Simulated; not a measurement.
Computed with DFT PBEsol, scalar-relativistic, plane waves, PAW. All cells share a 420 eV cutoff and Γ-centred k meshes spaced at most 0.3 Å⁻¹ (0.19 for metals, 2π included).

All energies are static (0 K, no zero-point motion). The comparison covers the computed candidates alone. For metals, differences of a few meV/atom aren't resolved. No dispersion correction is applied, so the spacing between layers, chains or molecules is poorly fixed, and with it the volume and density (Br Cmce, Br I4/mmm). No run is spin-polarised.

15 distinct structures were compared, and 4 of them are shown here.

(1) Order these relaxed structures of Br by energy, lowest first, with the energy over the lowest of them.
A.

Space group P6_3/mmc (No. 194). a = 4.120 Å, b = 4.120 Å, c = 9.388 Å, α = 90.00°, β = 90.00°, γ = 120.00°
```
atom  site  symmetry       x       y       z
  Br    4f       3m.  0.3333  0.6667  0.3741
```

B.

Space group Cmce (No. 64). a = 7.200 Å, b = 4.023 Å, c = 8.533 Å, α = 90.00°, β = 90.00°, γ = 90.00°
| atom | site | symmetry | x | y | z |
| --- | --- | --- | --- | --- | --- |
| Br | 8f | m.. | 0.5000 | 0.3459 | 0.1201 |

C.

Space group P6_3/mmc (No. 194). a = 3.736 Å, b = 3.736 Å, c = 4.273 Å, α = 90.00°, β = 90.00°, γ = 120.00°
```csv
atom,site,symmetry,x,y,z
Br,2c,-6m2,0.3333,0.6667,0.2500
```

D.

Space group I4/mmm (No. 139). a = 2.813 Å, b = 2.813 Å, c = 7.296 Å, α = 90.00°, β = 90.00°, γ = 90.00°
```csv
atom,site,symmetry,x,y,z
Br,2a,4/mmm,0.0000,0.0000,0.0000
```

Results:

(1) B (0 meV/atom), A (106 meV/atom), D (134 meV/atom), C (440 meV/atom).

Wall-clock times, where recorded: PBEsol relaxation (2 atoms), 25 s on one thread; PBEsol cell relaxation (21 runs), 8.6 s to 3.8 min each on 1 to 2 threads. They ran on Arm Neoverse V1 or Arm Neoverse V2 (where recorded). Each time covers all that its run computed. Some hosts were shared with other jobs. The program was a development build.
